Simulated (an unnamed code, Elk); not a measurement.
# Sc: a sweep of one setting

```
Sc
1.0
     3.30880    0.00000    0.00000
    -1.65440    2.86550    0.00000
     0.00000    0.00000    5.26800
Sc
2
Direct
  0.33333 0.66667 0.25000
  0.66667 0.33333 0.75000
```

Atoms are numbered in the order listed.

The cell is COD entry 9011704, as deposited and not checked against the literature; nothing was relaxed.

Sphere radii of the base run: Sc 2.40 bohr.

Computed with DFT, PBE, all-electron APW+lo, Dirac cores, scalar-relativistic bands (Elk 11.2.3 with local patches).

Numerical set-up: a Γ-centred 10×10×6 k mesh, Fermi–Dirac smearing of 0.0816 eV, R·Kmax = 8 on the mean sphere radius, lmax = 10, no spin polarisation; the unnamed code's LAPW agrees with Elk's plain run of this crystal in finding no gap (where the two part, Elk's levels and gaps are left out). One setting is then changed at a time.

```
                              basis extension  free energy less the base's (meV/atom)  Vzz Sc2 (10²¹ V/m²)  Sc1 1s below the Fermi level (eV)  charge in the sphere of Sc1 (e)  loops  basis size at Γ
                              as above (base)                                     0.0                 0.91                            4390.96                           19.082     15              257
                                     nxlo = 1                                    -0.3                 0.91                            4390.96                           19.082     15              271
          nxoapwlo = 1 (LAPW in place of APW)                                       ?                 0.91                            4391.03                           19.081     15              257
      nxlo = 2 with conduction local orbitals                                    -0.4                 0.91                            4390.97                           19.082     15              407
linearisation energies follow the Fermi level                                     0.0                 0.91                            4390.96                           19.082     14              257
```

Problem. What belongs in the row "nxoapwlo = 1 (LAPW in place of APW)", column "free energy less the base's (meV/atom)"?

Solution. 8.9.

Wall-clock with 2 atoms in the input: unnamed code, 8.1 s, on one thread (processor not recorded). Time covers all that its run computed. The unnamed code was a development build.
